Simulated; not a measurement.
# Settings compared: Ce$_{2}$Sb

The command:

```bash
dft run input.yaml --threads 1 --pin off --max-ram 2560MiB --backend cpu --events-out ev --progress --plain --runs-dir out
```

Input:

```yaml
crystal:
  lattice:
    - [0.0, 4.577677, 0.0]
    - [4.577677, 0.0, 0.0]
    - [2.288839, 2.288839, -9.008582]
  atoms:
    - { symbol: Ce, position: [0.5, 0.0, 0.0] }
    - { symbol: Ce, position: [0.0, 0.5, 0.0] }
    - { symbol: Ce, position: [0.17903, 0.17903, 0.64194] }
    - { symbol: Ce, position: [0.82097, 0.82097, 0.35806] }
    - { symbol: Sb, position: [0.36247, 0.36247, 0.27506] }
    - { symbol: Sb, position: [0.63753, 0.63753, 0.72494] }
  symmetry: { tolerance: 0.0003 }
kpoints:
  mp_grid: { grid: [4, 4, 4], shift: [0, 0, 0] }
magnetization:
  spin_polarized: false
scf:
  occupations: { method: fermi_dirac }
hamiltonian:
  pseudopotentials: { kind: paw }
  xc: pbe
basis:
  ecutwfc: 420
output:
  forces: true
  stress: true
  eigenvalues: true
relax:
  max_steps: 40
  cell: {}
```

Origin of the cell: a database entry, scaled a little.

The smearing width isn't typed, so it takes its default of 0.1 eV.

Output of this run (shortened):

```
band count auto-derived: 75 (N_el = 78.0; filled up to band 39; 47 by the electrons, moments and atoms)
Pseudopotentials: kind: paw
Pseudopotential: Ce, paw, valence charge 12, recommended cutoff 420 eV (normal), Ce.paw
Pseudopotential: Sb, paw, valence charge 15, recommended cutoff 420 eV (normal), Sb.paw
Functional definition: PBE
  exchange = pbe_x(kappa = kappa, mu = beta*pi^2/3)
  correlation = pbe_c(beta = beta)
Crystal: 6 atoms, lattice volume = 188.776 Å³
Basis set: ecut = 420 eV, 3687 PW (Γ), exchange–correlation on 64×64×128 points (8 copies of the dense FFT grid, shifted against one another)
Bands: 75, of which v1, the nominal top of the filled ones, is band 39 counted from 1 (38 counted from 0)
Symmetry: 16 space group operations
Space group: I4/mmm (ITA 139), of the structure as read, at distance tolerance 1.7e-3 Å
[… 5 lines left out …]
Initial density: superposition of atomic densities (neutral atoms: chi_scale 0, normalization atom), corrected by the library's trained network
Functional: x = pbe(κ = 0.804, μ = 0.219515), c = pbe(β = 0.066725)
SCF iter   1: F=—  HF=-39276.002269 eV  Δρ=1.02e-2  dr2=3.54e-1
SCF iter   2: F=—  HF=-39276.000869 eV  Δρ=5.16e-3  dr2=7.21e-2
SCF iter   3: F=—  HF=-39276.002513 eV  Δρ=1.65e-3  dr2=3.73e-3
SCF iter   4: F=—  HF=-39276.001756 eV  Δρ=5.34e-4  dr2=5.33e-4
SCF iter   5: F=—  HF=-39276.001766 eV  Δρ=3.76e-4  dr2=1.88e-4
SCF iter   6: F=—  HF=-39276.001719 eV  Δρ=9.75e-5  dr2=2.55e-5
SCF iter   7: F=—  HF=-39276.001951 eV  Δρ=5.71e-5  dr2=1.00e-5
SCF iter   8: F=—  HF=-39276.001951 eV  Δρ=1.35e-5  dr2=5.34e-7
SCF iter   9: F=-39276.001951 eV  HF=-39276.001951 eV  Δρ=5.05e-6  dr2=5.98e-8
relax step   1: F+E_penalty+E_count = -39276.001951 eV  Δ(F+E_penalty+E_count) = +0.000e0 eV  max|allowed force component| = 2.531e-1 eV/Å  Δτ_max = 0.0000 Å  P = -3.363 GPa  Ω = 188.776 Å³ […]
relax step   2: F+E_penalty+E_count = -39276.138434 eV  Δ(F+E_penalty+E_count) = -1.365e-1 eV  max|allowed force component| = 1.159e-1 eV/Å  Δτ_max = 0.0498 Å  P = +1.450 GPa  Ω = 171.986 Å³ […]
relax step   3: F+E_penalty+E_count = -39276.159538 eV  Δ(F+E_penalty+E_count) = -2.110e-2 eV  max|allowed force component| = 1.297e-2 eV/Å  Δτ_max = 0.0168 Å  P = -0.193 GPa  Ω = 176.722 Å³ […]
relax step   4: F+E_penalty+E_count = -39276.160214 eV  Δ(F+E_penalty+E_count) = -6.755e-4 eV  max|allowed force component| = 3.586e-3 eV/Å  Δτ_max = 0.0046 Å  P = -0.023 GPa  Ω = 176.209 Å³ […]
relax step   5: F+E_penalty+E_count = -39276.160266 eV  Δ(F+E_penalty+E_count) = -5.271e-5 eV  max|allowed force component| = 3.988e-3 eV/Å  Δτ_max = 0.0039 Å  P = -0.002 GPa  Ω = 176.148 Å³ […]
relax step   6: F+E_penalty+E_count = -39276.158932 eV  Δ(F+E_penalty+E_count) = +1.335e-3 eV  max|allowed force component| = 4.072e-3 eV/Å  Δτ_max = 0.0000 Å  P = +0.000 GPa  Ω = 176.148 Å³  stress off target by 6.05e-3 GPa […]
SCF 6 converged in 7 iterations: F = -39276.158932 eV  dr2 = 1.24e-11
basis re-selected at this cell: Δ(F+E_penalty+E_count) = +1.335e-3 eV, ΔP = +0.002 GPa vs the last step (what re-selecting the basis moved, of the pressure what is left beyond the Pulay corre […]
SCF converged after 7 iterations
Free energy (F): -39276.158932 eV
Harris-Foulkes:  -39276.158932 eV  (|F-HF|=1.46e-11)
Internal energy: -39275.347166 eV  (E = F + TS)
E sigma→0 (E₀):  -39275.753049 eV
Entropy (-TS):   -0.811766 eV (-135.294 meV/atom)
Fermi energy:    13.152144 eV
--- Per-component energies (eV) ---
  E_band       = -304.554043
  E_kinetic    = 1903.959422
  E_local      = -4719.598516  (includes V_loc(G=0)·N_el)
  E_nonlocal   = 560.966734
  E_hartree    = 1995.080147
  E_xc         = -1172.128897
  E_vxc        = -1187.181654  (∫ρ·V_xc dr)
  E_paw        = -31068.570848  (= ΣΔE_a)
  E_vpaw       = -852.860220  (= ΣTr[D̂ρ^β])
  E_aug_tail   = -0.000003  (compensation charges beyond the density's cutoff)
  E_ewald      = -6775.055205
  E_smearing   = -0.811766  (= −TS)
  Σ components = -39276.158932   (vs F -39276.158932, Δ=0.00e0)
--- Forces (eV/Å), atoms counted from 1 ---
  atom   1  Ce    -0.000000    -0.000000     0.000000
  atom   2  Ce    -0.000000    -0.000000     0.000000
  atom   3  Ce    -0.000000    -0.000000     0.004072
  atom   4  Ce     0.000000     0.000000    -0.004072
  atom   5  Sb    -0.000000    -0.000000     0.000813
  atom   6  Sb     0.000000     0.000000    -0.000813
  max |Σ_I F_I| component: 2.17e-19 eV/Å
--- Stress (GPa, compression-positive) ---
        0.003433       0.000000       0.000000
        0.000000       0.003433       0.000000
        0.000000       0.000000      -0.006047
  P = ⅓ Tr σ = 0.0003 GPa (0.003 kbar)
--- Relaxed structure (5 steps of the walk, 5 accepted, 1 SCFs on fresh bases) ---
  F+E_penalty+E_count = -39276.158932 eV   max|allowed force component| = 4.072e-3 eV/Å   (the final SCF, on the basis selected at the relaxed cell)
  cell:  # Å, volume = 176.1482 Å³
    - [-1.722e-15, 4.482959, 1.244e-7]
    - [4.482959, -1.722e-15, 1.244e-7]
    - [2.241480, 2.241480, -8.764934]
  atoms:
    - { symbol: Ce, position: [0.500000, 0.0, 0.0] }
    - { symbol: Ce, position: [0.0, 0.500000, 0.0] }
    - { symbol: Ce, position: [0.175279, 0.175279, 0.649442] }
    - { symbol: Ce, position: [0.824721, 0.824721, 0.350558] }
    - { symbol: Sb, position: [0.361822, 0.361822, 0.276357] }
    - { symbol: Sb, position: [0.638178, 0.638178, 0.723643] }
```

The same input was run again with these changes:

1. `scf.convergence.dr2_threshold` default → 1.0e-09
2. `kpoints.mp_grid.kspacing` default → 0.3; `scf.max_iter` default → 100

```
 run            end  SCF iterations  volume (Å³/atom)  max force component (eV/Å)  moment (μB)  ΔE(σ→0) (meV/atom)
base      converged              49             29.36                       0.004            –                   0
   1      converged              60             29.36                       0.004            –                0.00
   2  input refused               0                 –                           –            –                   –
```

Energies are compared only where functional, datasets, charge and starting cell are the same.

Caveats of the base run: f shells without a U or exact exchange are poorly placed; no spin polarisation, so a magnetic state may lie lower; no spin-orbit coupling, though heavy elements are present; the k mesh is coarse if the cell is a metal; the relaxation held the start's symmetry, so the end may be a saddle point.

The base run took 74 s on 1 thread of Arm Neoverse V1, on a shared host, peak memory 0.53 GiB, from the program's own first density.
